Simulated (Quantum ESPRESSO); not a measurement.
# TiAs (P6_3/mmc) in Quantum ESPRESSO: reference runs

How does TiAs come out in PBEsol? The cell is run as given and disturbed.

Program: Quantum ESPRESSO 7.5. These are calculated values, not measurements. Logs are shortened: lines on timing, memory, paths and dates and some standing lists are left out, and cuts for length are marked.

### 1 The structure

The structure is hexagonal, space group P6_3/mmc (No. 194). Conventional cell: a = 3.680 Å, b = 3.680 Å, c = 6.024 Å, α = 90.00°, β = 90.00°, γ = 120.00°. Around As (site symmetry -6m2) lie 6 Ti at 2.60 Å. Around Ti (site symmetry -3m) lie 6 As at 2.60 Å.

The cell is a database's computed one.

### 2 Single point, PBEsol

The input, pw.in:

```
&CONTROL
  calculation = 'scf'
  prefix = 'pwscf'
  outdir = './tmp'
  pseudo_dir = './pseudo'
  tprnfor = .true.
  tstress = .true.
  disk_io = 'low'
/
&SYSTEM
  ibrav = 0
  celldm(1) = 8
  nat = 4
  ntyp = 2
  ecutwfc = 45
  ecutrho = 360
  nbnd = 25
  occupations = 'smearing'
  smearing = 'fd'
  degauss = 0.00367493
/
&ELECTRONS
  conv_thr = 8d-10
  electron_maxstep = 120
  mixing_beta = 0.5
/
ATOMIC_SPECIES
As    74.9216 as_pbesol_v1.uspp.F.UPF
Ti    47.8670 ti_pbesol_v1.4.uspp.F.UPF
CELL_PARAMETERS alat
  0.8693183083036   0.0000000000000   0.0000000000000
 -0.4346591541518   0.7528517389669   0.0000000000000
  0.0000000000000   0.0000000000000   1.4228851214419
ATOMIC_POSITIONS crystal
As     0.3333333333    0.6666666667    0.2500000000
As     0.6666666667    0.3333333333    0.7500000000
Ti     0.0000000000    0.0000000000    0.0000000000
Ti     0.0000000000    0.0000000000    0.5000000000
K_POINTS automatic
8 8 5 0 0 0
```

The input, pp_density.in:

```
&INPUTPP
  prefix = 'pwscf'
  outdir = './tmp'
  filplot = 'density.dat'
  plot_num = 0
/
&PLOT
  nfile = 1
  filepp(1) = 'density.dat'
  iflag = 3
  output_format = 6
  fileout = 'density.cube'
/
```

The input, pp_potential.in:

```
&INPUTPP
  prefix = 'pwscf'
  outdir = './tmp'
  filplot = 'potential.dat'
  plot_num = 11
/
&PLOT
  nfile = 1
  filepp(1) = 'potential.dat'
  iflag = 3
  output_format = 6
  fileout = 'potential.cube'
/
```

Potentials or basis: GBRV 1.5 PBEsol.

Run with:

```
$ OMP_NUM_THREADS=1 mpirun -n 2 pw.x -nk 2 -in pw.in > pw.out
$ OMP_NUM_THREADS=1 mpirun -n 1 pp.x -in pp_density.in > pp_density.out
$ OMP_NUM_THREADS=1 mpirun -n 1 pp.x -in pp_potential.in > pp_potential.out
```

pw.out:

```text
This program is part of the open-source Quantum ESPRESSO suite
     for quantum simulation of materials; please cite
         "P. Giannozzi et al., J. Phys.:Condens. Matter 21 395502 (2009);
         "P. Giannozzi et al., J. Phys.:Condens. Matter 29 465901 (2017);
         "P. Giannozzi et al., J. Chem. Phys. 152 154105 (2020);
     in publications or presentations arising from this work. More details at

     Message from routine setup:
     using ibrav=0 with symmetry is DISCOURAGED, use correct ibrav instead

     K-points division:     npool     =       2
     Subspace diagonalization in iterative solution of the eigenvalue problem:
     a serial algorithm will be used

     G-vector sticks info
     --------------------
     sticks:   dense  smooth     PW     G-vecs:    dense   smooth      PW
     Sum        1189     595    187                54885    19459    3141

     Using Slab Decomposition

     bravais-lattice index     =            0
     lattice parameter (alat)  =       8.0000  a.u.
     unit-cell volume          =     476.7910 (a.u.)^3
     number of atoms/cell      =            4
     number of atomic types    =            2
     number of electrons       =        34.00
     number of Kohn-Sham states=           25
     kinetic-energy cutoff     =      45.0000  Ry
     charge density cutoff     =     360.0000  Ry
     scf convergence threshold =      8.0E-10
     mixing beta               =       0.5000
     number of iterations used =            8  plain     mixing
     Exchange-correlation= SLA  PW   PSX  PSC
                           (   1   4  10   8   0   0   0)

     celldm(1)=   8.000000  celldm(2)=   0.000000  celldm(3)=   0.000000
     celldm(4)=   0.000000  celldm(5)=   0.000000  celldm(6)=   0.000000

     crystal axes: (cart. coord. in units of alat)
               a(1) = (   0.869318   0.000000   0.000000 )
               a(2) = (  -0.434659   0.752852   0.000000 )
               a(3) = (   0.000000   0.000000   1.422885 )

     reciprocal axes: (cart. coord. in units 2 pi/alat)
               b(1) = (  1.150327  0.664141 -0.000000 )
               b(2) = (  0.000000  1.328283  0.000000 )
               b(3) = (  0.000000 -0.000000  0.702797 )

     PseudoPot. # 1 for As read from file:
     as_pbesol_v1.uspp.F.UPF
     Pseudo is Ultrasoft + core correction, Zval =  5.0
     Generated by new atomic code, or converted to UPF format
     Using radial grid of  875 points,  6 beta functions with:
                l(1) =   0
                l(2) =   0
                l(3) =   1
                l(4) =   1
                l(5) =   2
                l(6) =   2
     Q(r) pseudized with  8 coefficients,  rinner =    1.300   1.300   1.300
                                                       1.300   1.300

     PseudoPot. # 2 for Ti read from file:
     ti_pbesol_v1.4.uspp.F.UPF
     Pseudo is Ultrasoft + core correction, Zval = 12.0
     Generated by new atomic code, or converted to UPF format
     Using radial grid of  851 points,  6 beta functions with:
                l(1) =   0
                l(2) =   0
                l(3) =   1
                l(4) =   1
                l(5) =   2
                l(6) =   2
     Q(r) pseudized with  6 coefficients,  rinner =    1.000   1.000   1.000
                                                       1.000   1.000

     atomic species   valence    mass     pseudopotential
     As                5.00    74.92160     As( 1.00)
     Ti               12.00    47.86700     Ti( 1.00)

     24 Sym. Ops., with inversion, found (12 have fractional translation)

   Cartesian axes

     site n.     atom                  positions (alat units)
         1        As     tau(   1) = (  -0.0000000   0.5019012   0.3557213  )
         2        As     tau(   2) = (   0.4346592   0.2509506   1.0671638  )
         3        Ti     tau(   3) = (   0.0000000   0.0000000   0.0000000  )
         4        Ti     tau(   4) = (   0.0000000   0.0000000   0.7114426  )

     number of k points=    30  Fermi-Dirac smearing, width (Ry)=  0.0037
                       cart. coord. in units 2pi/alat
        k(    1) = (   0.0000000   0.0000000   0.0000000), wk =   0.0062500
        k(    2) = (   0.0000000   0.0000000   0.1405595), wk =   0.0125000
        k(    3) = (   0.0000000   0.0000000   0.2811190), wk =   0.0125000
        k(    4) = (   0.0000000   0.1660353   0.0000000), wk =   0.0375000
        k(    5) = (   0.0000000   0.1660353   0.1405595), wk =   0.0750000
        k(    6) = (   0.0000000   0.1660353   0.2811190), wk =   0.0750000
[... 22 lines left out ...]
        k(   29) = (   0.2875817   0.6641414   0.1405595), wk =   0.0750000
        k(   30) = (   0.2875817   0.6641414   0.2811190), wk =   0.0750000

     Dense  grid:    54885 G-vectors     FFT dimensions: (  45,  45,  72)

     Smooth grid:    19459 G-vectors     FFT dimensions: (  30,  30,  50)

     Check: negative core charge=   -0.000005

     Initial potential from superposition of free atoms

     starting charge      31.9995, renormalised to      34.0000

     negative rho (up, down):  1.422E-03 0.000E+00
     Starting wfcs are   28 randomized atomic wfcs

     Self-consistent Calculation

     iteration #  1     ecut=    45.00 Ry     beta= 0.50
     Davidson diagonalization with overlap
     ethr =  1.00E-02,  avg # of iterations =  3.1

     negative rho (up, down):  1.455E-03 0.000E+00

     total energy              =    -318.24878999 Ry
     estimated scf accuracy    <       0.74040596 Ry

     iteration #  2     ecut=    45.00 Ry     beta= 0.50
     Davidson diagonalization with overlap
     ethr =  2.18E-03,  avg # of iterations =  4.1

     negative rho (up, down):  1.206E-03 0.000E+00

     total energy              =    -318.34670868 Ry
     estimated scf accuracy    <       0.97639356 Ry
[... 73 lines left out ...]
     iteration # 11     ecut=    45.00 Ry     beta= 0.50
     Davidson diagonalization with overlap
     ethr =  2.94E-11,  avg # of iterations =  3.0

     negative rho (up, down):  1.033E-03 0.000E+00

     total energy              =    -318.53689887 Ry
     estimated scf accuracy    <          1.3E-09 Ry

     iteration # 12     ecut=    45.00 Ry     beta= 0.50
     Davidson diagonalization with overlap
     ethr =  3.92E-12,  avg # of iterations =  4.0

     negative rho (up, down):  1.033E-03 0.000E+00

     End of self-consistent calculation

          k = 0.0000 0.0000 0.0000 (  2443 PWs)   bands (ev):

   -45.8096 -45.7810 -22.2257 -22.2257 -22.2022 -22.1946 -22.1946 -21.9177
    -1.5150   0.5959   5.2994   8.4228   8.4228   9.9296  11.0700  11.0700
    11.2281  11.2281  12.0871  12.1288  12.1288  12.8172  12.8172  14.3999
    16.6103

          k = 0.0000 0.0000 0.1406 (  2442 PWs)   bands (ev):

   -45.8068 -45.7837 -22.2227 -22.2227 -22.1976 -22.1976 -22.1755 -21.9454
    -1.3732   0.2817   5.8252   8.5662   8.5662   9.6603  10.5420  10.5420
    11.1769  11.1769  11.8062  12.2369  12.2369  13.3472  13.3472  13.7434
    16.3463

          k = 0.0000 0.0000 0.2811 (  2448 PWs)   bands (ev):

   -45.7997 -45.7909 -22.2150 -22.2150 -22.2054 -22.2054 -22.1053 -22.0174
    -0.9664  -0.3604   7.0738   8.5516   8.9890   8.9890   9.6678   9.6678
    11.4758  11.4758  11.8897  11.8897  11.9721  12.7527  14.5023  14.5023
    15.5927
[... 52 lines left out ...]
   -45.8027 -45.7798 -22.2792 -22.2461 -22.2360 -22.2085 -22.1612 -21.9381
     0.0047   0.6108   6.1738   6.8344   8.0925   8.5522   8.7669   9.6587
    10.1029  11.7449  12.1319  12.4773  12.6981  13.1639  13.4182  14.2207
    15.4264

          k = 0.0000 0.4981 0.2811 (  2432 PWs)   bands (ev):

   -45.7956 -45.7869 -22.2690 -22.2564 -22.2275 -22.2170 -22.0930 -22.0078
     0.1902   0.4223   6.1843   6.4233   8.6199   8.8420   8.8808   9.2550
    10.6142  11.2333  12.1803  12.3294  12.8532  13.0925  13.9294  14.4968
    14.8605

          k = 0.0000-0.6641 0.0000 (  2424 PWs)   bands (ev):

   -45.8047 -45.7765 -22.2929 -22.2503 -22.2416 -22.2070 -22.1845 -21.9101
     0.4429   0.5527   5.5872   7.5923   7.7764   8.2543   8.3826   9.7467
     9.8679  11.8641  12.3433  12.3732  12.6044  12.8449  13.2719  14.2229
    15.5190

          k = 0.0000-0.6641 0.1406 (  2416 PWs)   bands (ev):

   -45.8020 -45.7792 -22.2888 -22.2543 -22.2383 -22.2103 -22.1587 -21.9368
     0.4632   0.5515   5.6172   6.8373   8.3588   8.4456   8.4849   9.6492
     9.9948  11.7352  12.4024  12.5233  12.6499  12.9541  13.1774  14.3892
    15.2415

          k = 0.0000-0.6641 0.2811 (  2428 PWs)   bands (ev):

   -45.7949 -45.7862 -22.2782 -22.2650 -22.2297 -22.2190 -22.0909 -22.0061
     0.5062   0.5396   5.7745   6.1713   8.6098   8.7565   8.7760   9.2028
    10.6109  11.2985  12.4782  12.5611  12.7744  12.9600  13.6090  14.6229
    14.8718

          k = 0.1438 0.2491 0.0000 (  2445 PWs)   bands (ev):

   -45.8076 -45.7792 -22.2513 -22.2331 -22.2158 -22.2005 -22.1952 -21.9147
    -0.9541   0.6555   6.0065   7.8929   8.3739   8.7842   9.5858   9.6558
    10.3767  11.6558  12.2943  12.3598  12.7457  12.8435  14.2501  14.4642
    15.0709

          k = 0.1438 0.2491 0.1406 (  2440 PWs)   bands (ev):

   -45.8049 -45.7819 -22.2480 -22.2300 -22.2193 -22.2036 -22.1688 -21.9420
    -0.8347   0.4477   6.2713   8.1055   8.2778   8.6799   9.4049   9.5806
    10.7775  11.4649  11.9825  12.2666  12.7264  13.5215  13.9354  13.9732
    14.9189
[... 80 lines left out ...]
   -45.8015 -45.7787 -22.2767 -22.2589 -22.2437 -22.2282 -22.1570 -21.9359
     0.6400   0.6535   6.2059   6.8101   7.2241   8.2604   8.3457   8.7108
    11.4353  11.8375  12.0734  12.4593  12.7704  12.8930  13.1891  14.0235
    14.8732

          k = 0.2876 0.6641 0.2811 (  2413 PWs)   bands (ev):

   -45.7945 -45.7857 -22.2665 -22.2540 -22.2493 -22.2377 -22.0894 -22.0050
     0.6520   0.6574   6.3485   6.5357   7.4573   8.0037   8.6017   8.6135
    11.4133  11.5337  12.1785  12.5490  12.7268  12.9739  13.1878  13.6053
    15.6658

     the Fermi energy is    11.2922 ev

!    total energy              =    -318.53689887 Ry
     estimated scf accuracy    <          8.9E-12 Ry
     smearing contrib. (-TS)   =      -0.00259830 Ry
     internal energy E=F+TS    =    -318.53430057 Ry

     The total energy is F=E-TS. E is the sum of the following terms:
     one-electron contribution =    -100.59179733 Ry
     hartree contribution      =      62.74899345 Ry
     xc contribution           =     -98.56838887 Ry
     ewald contribution        =    -182.12310782 Ry

     convergence has been achieved in  12 iterations

     negative rho (up, down):  1.033E-03 0.000E+00

     Forces acting on atoms (cartesian axes, Ry/au):

     atom    1 type  1   force =     0.00000000    0.00000000   -0.00000000
     atom    2 type  1   force =    -0.00000000   -0.00000000    0.00000000
     atom    3 type  2   force =     0.00000000    0.00000000    0.00000000
     atom    4 type  2   force =     0.00000000    0.00000000    0.00000000

     Total force =     0.000000     Total SCF correction =     0.000000

     Computing stress (Cartesian axis) and pressure

     negative rho (up, down):  1.033E-03 0.000E+00
          total   stress  (Ry/bohr**3)                   (kbar)     P=      -31.62
  -0.00025294  -0.00000000   0.00000000          -37.21       -0.00        0.00
   0.00000000  -0.00025294   0.00000000            0.00      -37.21        0.00
   0.00000000  -0.00000000  -0.00013895            0.00       -0.00      -20.44

=------------------------------------------------------------------------------=
   JOB DONE.
=------------------------------------------------------------------------------=
```

Wall time 27 s (2 MPI ranks of Arm Neoverse V2, shared host); peak memory 0.32 GiB.

What came out:

```
Free energy            : -4333.9153 eV
Pressure               : -3.2 GPa
Band gap on the k mesh : none (metal or under the smearing width)
```

Stress tensor (GPa, compression positive):
```
-3.72  0.00  0.00
 0.00 -3.72  0.00
 0.00  0.00 -2.04
```

(Part 1 of 2 ends here.)
